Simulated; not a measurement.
# TiClO (Pmmn): a series of runs, part 2 of 2

The steps go on from the part before.

### Step 5. Relaxation of cell and atoms, PBEsol

Contents of input.yaml:

```yaml
crystal:
  lattice:
    - [3.38, 0.0, 0.0]
    - [0.0, 3.79, 0.0]
    - [0.0, 0.0, 8.03]
  atoms:
    - { symbol: Ti, position: [0.5, 0.0, 0.878] }
    - { symbol: Ti, position: [0.0, 0.5, 0.122] }
    - { symbol: Cl, position: [0.0, 0.0, 0.68] }
    - { symbol: Cl, position: [0.5, 0.5, 0.32] }
    - { symbol: O, position: [0.0, 0.0, 0.065] }
    - { symbol: O, position: [0.5, 0.5, 0.935] }
hamiltonian:
  xc: pbesol
  pseudopotentials: { kind: paw }
kpoints:
  mp_grid: { grid: [8, 7, 4] }
scf:
  occupations: { method: fermi_dirac, width: 0.05 }
output:
  forces: true
  stress: true
  eigenvalues: true
  write_density: true
  write_potential: true
  elf: true
  volumetric_format: npy
relax:
  f_tol: 0.01
  max_steps: 40
  cell: { stress_tol: 0.05 }
```

Command:

```console
> dft run input.yaml --threads 2 --pin off --max-ram 5632MiB --backend cpu --events-out ev --progress --plain --runs-dir out
```

Wall time 80 s (2 threads of Arm Neoverse V2, shared host); peak memory 0.47 GiB.

It converged, with:

```
Free energy                            : -8200.3561 eV
Relaxed volume                         : 16.91 Å³/atom
Relaxed cell                           : a = 3.207 Å, b = 3.953 Å, c = 8.004 Å, α = 90.00°, β = 90.00°, γ = 90.00°
Space group after relaxing (to 0.05 Å) : Pmmn (No. 59)
Energy gained by relaxing              : 112.6 meV/atom
Ionic steps                            : 12
Pressure after relaxing                : 0.0 GPa
Band gap on the k mesh                 : none (metal or under the smearing width)
```

Forces in eV/Å, atoms in the order of the input:
```
Ti   0.000  0.000  0.000
Ti   0.000  0.000  0.000
Cl   0.000  0.000  0.000
Cl   0.000  0.000  0.000
O    0.000  0.000 -0.002
O    0.000  0.000  0.002
```

Step by step:
```csv
step,energy change (eV),largest force (eV/Å),volume (Å³)
1,0.0000,1.8362,102.87
2,-0.3373,0.5428,98.91
3,-0.4201,0.3613,98.63
4,-0.5001,0.3408,100.53
5,-0.5788,0.5350,105.36
6,-0.6514,0.4071,102.62
7,-0.6714,0.0851,101.47
8,-0.6735,0.0340,101.32
9,-0.6737,0.0025,101.46
10,-0.6757,0.0022,101.46
11,-0.6757,0.0020,101.48
12,-0.6758,0.0020,101.48
```

Final structure:
```
Ti Cl O
1.0
     3.20714    0.00000    0.00000
     0.00000    3.95343    0.00000
     0.00000    0.00000    8.00393
Ti Cl O
2 2 2
Direct
  0.50000 0.00000 0.91261
  0.00000 0.50000 0.08739
  0.00000 0.00000 0.69118
  0.50000 0.50000 0.30882
  0.00000 0.00000 0.07722
  0.50000 0.50000 0.92278
```

Levels at points of the mesh, in eV from the Fermi level:
```csv
k point,band 22,band 23,band 24,band 25,band 26,band 27,band 28,band 29
"(0.00, 0.00, 0.00)",-3.36,-3.34,-2.84,-0.64,-0.50,0.53,0.64,1.10
"(0.00, 0.00, -0.50)",-3.47,-3.29,-2.90,-0.64,-0.50,0.57,0.64,1.04
"(-0.50, 0.00, 0.00)",-4.18,-3.24,-3.24,-0.81,-0.81,1.15,1.15,1.47
"(-0.50, 0.00, -0.50)",-4.36,-3.24,-3.24,-0.79,-0.79,1.13,1.13,1.46
```

Caveat: the plane-wave basis is chosen anew once the cell has moved, so the energies of steps on either side of that aren't comparable; this functional lacks dispersion, which binds the layers, so the pressure and a relaxed spacing across them are unreliable; semilocal functionals often make such compounds metallic where correlation or magnetic order opens a gap, which also shifts bond lengths; the PAW data sets come from PBE, with cores solved anew for the run's functional, which leaves a small shift of forces and pressure.

### Step 6. Relaxation of cell and atoms, RPBE

Edit input.yaml of step 5 so:

```diff
@@ -13,3 +13,3 @@
 hamiltonian:
-  xc: pbesol
+  xc: rpbe
   pseudopotentials: { kind: paw }
@@ -23,6 +23,2 @@
   eigenvalues: true
-  write_density: true
-  write_potential: true
-  elf: true
-  volumetric_format: npy
 relax:
```

Potentials or basis: built-in PAW.

Command:

```console
> dft run input.yaml --threads 2 --pin off --max-ram 5632MiB --backend cpu --events-out ev --progress --plain --runs-dir out
```

The log of the run:

```text
Warning: RAYON_NUM_THREADS=2 ignored (pool sized by the plan → 2); use --threads N
Engine: dft, aarch64-unknown-linux-gnu
Pseudopotentials: kind: paw
Pseudopotential: Ti, paw, valence charge 12, recommended cutoff 420 eV (normal), Ti.paw
Pseudopotential: Cl, paw, valence charge 7, recommended cutoff 420 eV (normal), Cl.paw
Pseudopotential: O, paw, valence charge 6, recommended cutoff 420 eV (normal), O.paw
Functional definition: RPBE
  parameter kappa = 0.804
  parameter beta = 0.06672455060314922
  exchange = rpbe_x(kappa = kappa, mu = beta*pi^2/3)
  correlation = pbe_c(beta = beta)
Crystal: 6 atoms, lattice volume = 102.866 Å³
Basis set: ecut = 420 eV, 2029 PW (Γ), exchange–correlation on 48×54×108 points (8 copies of the dense FFT grid, shifted against one another)
Bands: 31, of which v1, the nominal top of the filled ones, is band 25 counted from 1 (24 counted from 0)
Symmetry: 8 space group operations
Space group: Pmmn (ITA 59), of the structure as read, at distance tolerance 4.7e-5 Å
k-points: 60 of 224
[... 263 lines left out ...]
  atom   6  O      0.00000000    -0.00000000    -0.00157938
  max |Σ_I F_I| component: 4.34e-19 eV/Å
--- Stress (GPa, compression-positive) ---
        0.025693       0.000000      -0.000000
        0.000000       0.025727       0.000000
       -0.000000       0.000000       0.048218
  P = ⅓ Tr σ = 0.0332 GPa (0.332 kbar)
--- Band table (eV; the first three rows and the last of 60) ---
  k-point 0: bands = ["-52.7966", "-52.7280", "-29.0576", "-29.0462", "-28.9960", "-28.9350", "-28.8526", "-28.8088", "-14.7400", "-14.2272", "-10.3610", "-10.3171", "-0.7118", "-0.5572", "-0.1974", "-0.1854", "0.4591", "1.1956", "1.2250", "2.1221", "2.1447", "2.3179", "2.3181", "2.7269", "5.1020", "5.3481", "6.2193", "6.2506", "6.5918", "6.9040", "7.5539"]
  k-point 1: bands = ["-52.7966", "-52.7280", "-29.0576", "-29.0462", "-28.9960", "-28.9349", "-28.8526", "-28.8088", "-14.7399", "-14.2272", "-10.3691", "-10.3089", "-0.7324", "-0.5571", "-0.1975", "-0.1692", "0.4588", "1.1937", "1.2953", "2.0392", "2.1562", "2.3085", "2.3218", "2.7228", "5.1020", "5.3454", "6.2208", "6.2538", "6.5870", "6.9040", "7.5909"]
  k-point 2: bands = ["-52.7966", "-52.7280", "-29.0576", "-29.0462", "-28.9960", "-28.9349", "-28.8526", "-28.8088", "-14.7399", "-14.2272", "-10.3754", "-10.3025", "-0.7514", "-0.5570", "-0.1974", "-0.1544", "0.4587", "1.1920", "1.3855", "1.9370", "2.1692", "2.2973", "2.3258", "2.7187", "5.1020", "5.3428", "6.2221", "6.2572", "6.5821", "6.9040", "7.6286"]
  k-point 59: bands = ["-52.7513", "-52.7513", "-29.2013", "-29.2013", "-28.9564", "-28.9564", "-28.8465", "-28.8465", "-13.8799", "-13.8799", "-9.9202", "-9.9202", "-1.8552", "-1.8552", "-0.4868", "-0.4868", "0.1447", "0.1447", "0.4445", "0.4445", "1.2304", "1.2304", "2.2940", "2.2940", "6.5134", "6.5134", "6.6809", "6.6809", "7.0540", "7.0540", "8.1495"]
--- Relaxed structure (14 steps of the walk, 14 accepted, 4 SCFs on fresh bases) ---
  F+E_penalty+E_count = -8321.78441996 eV   max|allowed force component| = 2.480e-3 eV/Å   (the final SCF, on the basis selected at the relaxed cell)
  cell:  # Å, volume = 120.9498 Å³
    - [3.294565259217305, 0.0, 0.0]
    - [0.0, 4.027856871358276, 0.0]
    - [0.0, 0.0, 9.114502003855003]
  atoms:
    - { symbol: Ti, position: [0.5, 8.635168804393536e-92, 0.9203024938556302] }
    - { symbol: Ti, position: [-3.257069948787278e-35, 0.49999999999999994, 0.07969750614436973] }
    - { symbol: Cl, position: [-6.19511026705553e-35, 8.635168804393536e-92, 0.722625045775006] }
    - { symbol: Cl, position: [0.5, 0.49999999999999994, 0.27737495422499386] }
    - { symbol: O, position: [1.0898942493777929e-34, 8.635168804393536e-92, 0.06598598334115229] }
    - { symbol: O, position: [0.5, 0.49999999999999994, 0.934014016658848] }
```

It took 1.9 min on 2 threads of Arm Neoverse V2, shared host; peak memory 0.52 GiB.

What came out:

```yaml
Free_energy: -8321.7844 eV
Relaxed_volume: 20.16 Å³/atom
Relaxed_cell: a = 3.295 Å, b = 4.028 Å, c = 9.115 Å, α = 90.00°, β = 90.00°, γ = 90.00°
Space_group_after_relaxing_to_0.05_Å: Pmmn (No. 59)
Energy_gained_by_relaxing: 100.5 meV/atom
Ionic_steps: 18
Pressure_after_relaxing: 0.0 GPa
Band_gap_on_the_k_mesh: none (metal or under the smearing width)
```

Forces in eV/Å, atoms in the order of the input:
```
Ti   0.000  0.000  0.001
Ti   0.000  0.000 -0.001
Cl   0.000  0.000 -0.002
Cl   0.000  0.000  0.002
O    0.000  0.000  0.002
O    0.000  0.000 -0.002
```

Step by step:
| step | energy change (eV) | largest force (eV/Å) | volume (Å³) |
| --- | --- | --- | --- |
| 1 | 0.0000 | 1.5884 | 102.87 |
| 2 | -0.3131 | 0.3512 | 105.61 |
| 3 | -0.3829 | 0.2061 | 110.79 |
| 4 | -0.4508 | 0.4252 | 114.73 |
| 5 | -0.5220 | 0.1531 | 117.40 |
| 6 | -0.5399 | 0.1380 | 116.64 |
| 7 | -0.5611 | 0.0391 | 111.71 |
| 8 | -0.5620 | 0.0083 | 112.42 |
| 9 | -0.5900 | 0.0086 | 112.42 |
| 10 | -0.5930 | 0.0067 | 114.59 |
| 11 | -0.5913 | 0.0248 | 117.31 |
| 12 | -0.5909 | 0.0044 | 117.59 |
| 13 | -0.6008 | 0.0046 | 117.59 |
| 14 | -0.6003 | 0.0069 | 118.82 |
| 15 | -0.5989 | 0.0054 | 120.07 |
| 16 | -0.6025 | 0.0054 | 120.07 |
| 17 | -0.6017 | 0.0025 | 120.95 |
| 18 | -0.6028 | 0.0025 | 120.95 |

Final structure:
```
CELL_PARAMETERS angstrom
3.29457 0.00000 0.00000
0.00000 4.02786 0.00000
0.00000 0.00000 9.11450
ATOMIC_POSITIONS crystal
Ti 0.50000 0.00000 0.92030
Ti 0.00000 0.50000 0.07970
Cl 0.00000 0.00000 0.72263
Cl 0.50000 0.50000 0.27737
O 0.00000 0.00000 0.06599
O 0.50000 0.50000 0.93401
```

Caveat: the volume moved by over 15 %; the plane-wave basis is chosen anew once the cell has moved, so the energies of steps on either side of that aren't comparable; this functional lacks dispersion, which binds the layers, so the pressure and a relaxed spacing across them are unreliable, and here the layers came unbound; semilocal functionals often make such compounds metallic where correlation or magnetic order opens a gap, which also shifts bond lengths; the PAW data sets come from PBE, with cores solved anew for the run's functional, which leaves a small shift of forces and pressure. RPBE and its kin give volumes clearly too large for solids.

### Step 7. The runs side by side

```csv
level,cell,cutoff (eV),target pressure (GPa),gap on the mesh (eV),pressure (GPa),relaxed volume (Å³/atom)
r2SCAN,relaxed to 30 GPa,500,30,none,30.0,-
LDA,relaxed,420,-,none,0.0,15.14
PBE,relaxed,420,-,none,0.0,18.56
PBEsol,relaxed,420,-,none,0.0,16.91
RPBE,relaxed,420,-,none,0.0,20.16
```

Alike in all rows: task relaxation of cell and atoms; potentials or basis built-in PAW; no spin polarisation; k mesh 8 × 7 × 4; smearing fermi-dirac 0.05 eV.

Caveats: the plane-wave basis is chosen anew once the cell has moved, so the energies of steps on either side of that aren't comparable; semilocal functionals often make such compounds metallic where correlation or magnetic order opens a gap, which also shifts bond lengths; the PAW data sets come from PBE, with cores solved anew for the run's functional, which leaves a small shift of forces and pressure (some runs); the volume moved by over 15 % (some runs); this functional lacks dispersion, which binds the layers, so the pressure and a relaxed spacing across them are unreliable (some runs); this functional lacks dispersion, which binds the layers, so the pressure and a relaxed spacing across them are unreliable, and here the layers came unbound (some runs).

Total energies depend on the potentials used, so only differences within one code and one set of settings carry meaning.
